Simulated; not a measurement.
# SiC (Moissanite 3C) (F-43m): settings compared

One crystal, SiC (Moissanite 3C), is run at these levels: PBEsol, PBE; tasks: single point.

Everything below comes from runs of the program. Logs are shortened: lines on timing, memory, paths and dates and some standing lists are left out, and cuts for length are marked.

**What was measured.**

“Insight into the structural, elastic and electronic properties of a new orthorhombic 6O-SiC polytype”, 2020, pmc:7200658 quotes, for a bulk crystal of SiC: band gap 2.4 eV (indirect).

The results are compared with them further down.

## Step 1: The crystal as given

The structure is cubic, space group F-43m (No. 216). The conventional cell has a = 4.358 Å, b = 4.358 Å, c = 4.358 Å, α = 90.00°, β = 90.00°, γ = 90.00°. Si (site symmetry -43m) is surrounded by 4 C at 1.89 Å. Around C (site symmetry -43m) lie 4 Si at 1.89 Å.

## Step 2: Single point, PBEsol

input.yaml reads:

```yaml
crystal:
  lattice:
    - [0.0, 2.179, 2.179]
    - [2.179, 0.0, 2.179]
    - [2.179, 2.179, 0.0]
  atoms:
    - { symbol: Si, position: [0.0, 0.0, 0.0] }
    - { symbol: C, position: [0.75, 0.75, 0.75] }
kpoints:
  mp_grid: { grid: [10, 10, 10] }
scf:
  occupations: { method: gaussian, width: 0.05 }
hamiltonian:
  xc: pbesol
  pseudopotentials: { kind: all_electron, lapw: { basis_error: 0.001 } }
output:
  forces: true
  stress: true
  eigenvalues: true
```

Potentials or basis: all-electron LAPW, scalar-relativistic.

Started as:

```bash
dft run input.yaml --threads 1 --pin off --max-ram 3072MiB --backend cpu --events-out ev --progress --plain --runs-dir out
```

Standard output:

```text
Warning: RAYON_NUM_THREADS=1 ignored (pool sized by the plan → 1); use --threads N
LAPW: plane waves up to 9.568 Å⁻¹, error target 1.0e-3 eV per atom; small_component_spin mean_spin; C in spheres of 0.885 Å, 6 of its electrons in bands, Dirac shells []; Si in spheres of 1.002 Å, 12 of its electrons in bands, Dirac shells [] (how accurate: hamiltonian.pseudopotentials.lapw.basis_error, Limitations)
Engine: dft, x86_64-unknown-linux-gnu
Pseudopotentials: kind: all_electron
Pseudopotential: Si, LAPW, valence charge 12, lapw/all_electron/scalar/gaussian/Si, Koelling and Harmon's equation, gaussian nucleus
Pseudopotential: C, LAPW, valence charge 6, lapw/all_electron/scalar/gaussian/C, Koelling and Harmon's equation, gaussian nucleus
Functional definition: PBEsol
  exchange = pbesol_x
  correlation = pbesol_c
Crystal: 2 atoms, lattice volume = 20.692 Å³
Basis set: ecut = 348.78485283027425 eV, 331 PW (Γ), exchange–correlation at level 2
Bands: 13, of which v1, the nominal top of the filled ones, is band 9 counted from 1 (8 counted from 0)
Symmetry: 24 space group operations
Space group: F-43m (ITA 216), of the structure as read, at distance tolerance 2.7e-5 Å
k-points: 47 of 1000 (time reversal used)
Non-local potential: Si, projectors of the file, none
Non-local potential: C, projectors of the file, none
Initial density: superposition of atomic densities (chi_scale 0.1, normalization cell, long waves kept (reshape's long-wave potential 0.00 eV rms))
Initial wavefunctions: plane waves of lowest kinetic energy (no species holds an atomic orbital)
Functional: x = pbesol(κ = 0.804, μ = 0.12345679012345678), c = pbesol(β = 0.046)
iter 1 solved again at ethr=2.63e-2 eV; its pass at ethr=1.00e-1 eV (dr2=4.73e0 eV) is discarded
SCF iter   1: F=—  HF=-8912.951074 eV  |F-HF|=—  |Δ(HF+E_count)|=         —  Δρ=1.39e-1  dr2=4.73e0  ethr=2.63e-2  ⟨swp⟩=2.0  Hψ=4297  notcnv=0
preconditioner: auto → none  [insulator: Δε(μ)=3.419 eV  Ē_g=14.778 eV  σ=0.050 eV  W_gap=1.00  n_scr=8 (ndim 8)  ℏωp=23.1 eV  f_vac=0.000  D(μ)=0.00/eV (n_scr^D=0)  ε∞_Penn≈3.4]
iter 2 solved again at ethr=1.01e-3 eV; its pass at ethr=2.63e-2 eV (dr2=1.83e-1 eV) is discarded
SCF iter   2: F=—  HF=-8911.218199 eV  |F-HF|=—  |Δ(HF+E_count)|=    1.73e0  Δρ=3.68e-2  dr2=1.83e-1  ethr=1.01e-3  ⟨swp⟩=2.0  Hψ=3246  notcnv=0
SCF iter   3: F=—  HF=-8911.111597 eV  |F-HF|=—  |Δ(HF+E_count)|=         —  Δρ=1.60e-2  dr2=3.23e-2  ethr=1.01e-3  ⟨swp⟩=3.0  Hψ=1886  notcnv=0
the basis was enlarged: its passes take 145.2 KiB over the memory plan, 1 of 1 planned eigensolver slots
SCF iter   4: F=—  HF=-8911.104302 eV  |F-HF|=—  |Δ(HF+E_count)|=   7.29e-3  Δρ=1.07e-3  dr2=1.62e-4  ethr=1.79e-4  ⟨swp⟩=2.0  Hψ=1652  notcnv=0
SCF iter   5: F=—  HF=-8911.104304 eV  |F-HF|=—  |Δ(HF+E_count)|=   1.48e-6  Δρ=1.61e-4  dr2=2.73e-6  ethr=8.98e-7  ⟨swp⟩=3.0  Hψ=1617  notcnv=0
SCF iter   6: F=—  HF=-8911.104306 eV  |F-HF|=—  |Δ(HF+E_count)|=   1.83e-6  Δρ=3.93e-5  dr2=1.97e-7  ethr=1.52e-8  ⟨swp⟩=3.0  Hψ=1592  notcnv=0
SCF iter   7: F=-8911.104306 eV  HF=-8911.104306 eV  |F-HF|=1.67e-10  |Δ(HF+E_count)|=   7.23e-8  Δρ=2.20e-6  dr2=4.29e-10  ethr=1.09e-9  ⟨swp⟩=3.0  Hψ=1582  notcnv=0
SCF 1 converged in 7 iterations: F = -8911.104306 eV  dr2 = 4.29e-10
SCF converged after 7 iterations
Free energy (F): -8911.104306 eV
Harris-Foulkes:  -8911.104306 eV  (|F-HF|=1.67e-10)
Internal energy: -8911.104306 eV  (E = F + TS)
E sigma→0 (E₀):  -8911.104306 eV
Fermi energy:    11.321453 eV
--- Per-component energies (eV) ---
  E_band       = -1178.667698
  E_kinetic    = 8926.799368
  E_xc         = -698.179422
  E_electrostatic = -17139.724252  (all electrons and nuclei)
  E_smearing   = -0.000000  (= −TS)
  E_closure    = 0.000000  (closes the sum)
  E_atoms      = -8895.178231  (free atoms, spherical and without spin; not in F)
  Σ components = -8911.104306   (vs F -8911.104306, Δ=0.00e0)
  Basis errors (estimates in eV, not in F): energy 5.3e-4 per atom: plane waves 4.9e-4 (3.1e-4 summed), levels above the bands 0.0e0, relativity 1.5e-8, radial functions 4.2e-5, core shells 1.2e-12; eigenvalues (radial functions only) 4.1e-6; not estimated: angular momenta, meshes, grids; target (lapw.basis_error) 1.0e-3; muffin-tin radii C 0.885 Å, Si 1.002 Å
--- Forces (eV/Å), atoms counted from 1 ---
  atom   1  Si    -0.00000000     0.00000000    -0.00000000
  atom   2  C      0.00000000    -0.00000000     0.00000000
  max |Σ_I F_I| component: 2.78e-17 eV/Å
--- Stress (GPa, compression-positive) ---
       -0.231605       0.000000      -0.000000
        0.000000      -0.231605      -0.000000
       -0.000000      -0.000000      -0.231605
  P = ⅓ Tr σ = -0.2316 GPa (-2.316 kbar)
--- Band table (eV; the first three rows and the last of 47) ---
  k-point 0: bands = ["-251.5438", "-122.0254", "-78.3061", "-78.3061", "-78.3061", "-4.7226", "10.6994", "10.6994", "10.6994", "16.8788", "17.9384", "17.9384", "17.9384"]
  k-point 1: bands = ["-251.5438", "-122.0254", "-78.3062", "-78.3061", "-78.3061", "-4.5265", "9.6842", "10.5643", "10.5643", "17.1316", "18.1828", "18.1828", "18.2170"]
  k-point 2: bands = ["-251.5438", "-122.0254", "-78.3066", "-78.3061", "-78.3061", "-3.9465", "7.5540", "10.2551", "10.2551", "16.8338", "18.5409", "18.5409", "19.4112"]
  k-point 46: bands = ["-251.5438", "-122.0252", "-78.3073", "-78.3070", "-78.3067", "0.5582", "3.5393", "5.8484", "6.0698", "15.2961", "18.6601", "20.6545", "21.8048"]
```

Run time: 11 s. Hardware: 1 thread of Intel Xeon at 2.50GHz (Skylake/Cascade Lake), shared host; peak memory 0.27 GiB.

Results:

| Quantity | Value |
| --- | --- |
| Free energy | -8911.1043 eV |
| Pressure | -0.2 GPa |
| Band gap on the k mesh | 1.24 eV, indirect (least direct gap 4.45 eV) |

## Step 3: Single point, PBE

input.yaml: that of step 2 with these lines changed.

```diff
@@ -11,5 +11,5 @@
 scf:
-  occupations: { method: gaussian, width: 0.05 }
+  occupations: { method: gaussian, width: 0.026 }
 hamiltonian:
-  xc: pbesol
+  xc: pbe
   pseudopotentials: { kind: all_electron, lapw: { basis_error: 0.001 } }
```

Potentials or basis: all-electron LAPW, scalar-relativistic.

Started as:

```bash
dft run input.yaml --threads 1 --pin off --max-ram 3072MiB --backend cpu --events-out ev --progress --plain --runs-dir out
```

Wall time 12 s (1 thread of Intel Xeon at 2.50GHz (Skylake/Cascade Lake), shared host); peak memory 0.27 GiB.

It converged, with:

- Free energy: -8929.5346 eV
- Pressure: 3.3 GPa
- Band gap on the k mesh: 1.36 eV, indirect (least direct gap 4.55 eV)

Levels at points of the mesh, in eV from the valence-band top:
| k point | band 7 | band 8 | band 9 | band 10 | band 11 | band 12 |
| --- | --- | --- | --- | --- | --- | --- |
| (0.00, 0.00, 0.00) | 0.00 | 0.00 | 0.00 | 6.22 | 7.30 | 7.30 |
| (0.00, 0.00, -0.50) | -8.54 | -1.05 | -1.05 | 5.43 | 7.22 | 7.22 |
| (0.00, -0.50, -0.50) | -7.80 | -3.19 | -3.19 | 1.36 | 4.32 | 14.02 |

## Step 4: Against experiment

Step 2. Measured gap of SiC: 2.4 eV (indirect; quoted in “Insight into the structural, elastic and electronic properties of a new orthorhombic 6O-SiC polytype”, 2020, pmc:7200658). This calculation gives 1.24 eV (-1.16 eV). The value is that of PBEsol on a finite k mesh, which can miss the band edges, without temperature or zero-point motion. Semilocal functionals fall short of measured gaps as a rule.

Step 3. A measured gap of SiC is 2.4 eV (indirect; quoted in “Insight into the structural, elastic and electronic properties of a new orthorhombic 6O-SiC polytype”, 2020, pmc:7200658); the calculated 1.36 eV misses it by -1.04 eV. The value is that of PBE on a finite k mesh, which can miss the band edges, without temperature or zero-point motion. Semilocal functionals fall short of measured gaps as a rule.
